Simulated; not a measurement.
Crystal: CuO.

```xyz
6
Lattice="4.1609 0.0000 0.0000 0.0000 4.1609 0.0000 0.0000 0.0000 3.8876" Properties=species:S:1:pos:R:3 pbc="T T T"
Cu    2.0805    0.0000    1.9438
Cu    0.0000    2.0805    1.9438
Cu    0.0000    0.0000    0.0000
O     0.0000    0.0000    1.9438
O     2.0805    0.0000    0.0000
O     0.0000    2.0805    0.0000
```

Measurements of this composition are mostly on another form, of space group No. 15.

```yaml
Program: an electronic-structure code
Task: single point
Functional: PBE
Potentials_or_basis: built-in PAW
Cutoff: "420 eV (not typed: the program's choice for these potentials)"
k_mesh: 7 × 7 × 7
Occupations: fermi-dirac, width 0.05 eV
Spin: no spin polarisation
```

On this cell: pressure 1.8 GPa; largest force under 0.003 eV/Å; band gap on the k mesh none (metal or under the smearing width).

The same run follows on a disturbed copy (atoms moved at random, drawn with an rms of 0.05 Å):

```xyz
6
Lattice="4.1609 0.0000 0.0000 0.0000 4.1609 0.0000 0.0000 0.0000 3.8876" Properties=species:S:1:pos:R:3 pbc="T T T"
Cu    2.0997    0.0227    1.9013
Cu   -0.0053    2.0784    1.9192
Cu    0.0451   -0.0184    0.0003
O     0.0144   -0.0215    1.9526
O     2.0991   -0.0266   -0.0028
O     0.0001    2.0630    0.0355
```

Q: What does the disturbed cell give?

A: The energy (extrapolated to zero smearing) moves by +6.5 meV/atom; pressure 2.1 GPa; largest force 0.778 eV/Å; band gap on the k mesh none (metal or under the smearing width).

Forces on the atoms (eV/Å):
```
Cu   0.015 -0.029  0.546
Cu  -0.011 -0.141  0.765
Cu  -0.185  0.011  0.007
O    0.032  0.105 -0.121
O    0.099  0.059 -0.446
O    0.051 -0.004 -0.752
```

Stress tensor (GPa, compression positive):
```
2.19 0.01 0.00
0.01 2.18 0.09
0.00 0.09 1.98
```

Caveats: an odd number of electrons without spin polarisation forces a metal; a magnetic or distorted state may lie lower; the run has no spin polarisation; semilocal functionals often make such compounds metallic where correlation or magnetic order opens a gap, which also shifts bond lengths.

Of two timed runs behind this (PBE single point; inputs of 6 atoms), the shorter took 1.6 s of wall time and the longer 12 s, on 2 threads of Intel Xeon 6975P-C (Granite Rapids). Launch command: `dft run input.yaml --threads 2 --pin off --max-ram 5120MiB --backend cpu --events-out ev --progress --plain --runs-dir out`. The hosts were shared, so the times are rough. The program was a development build.
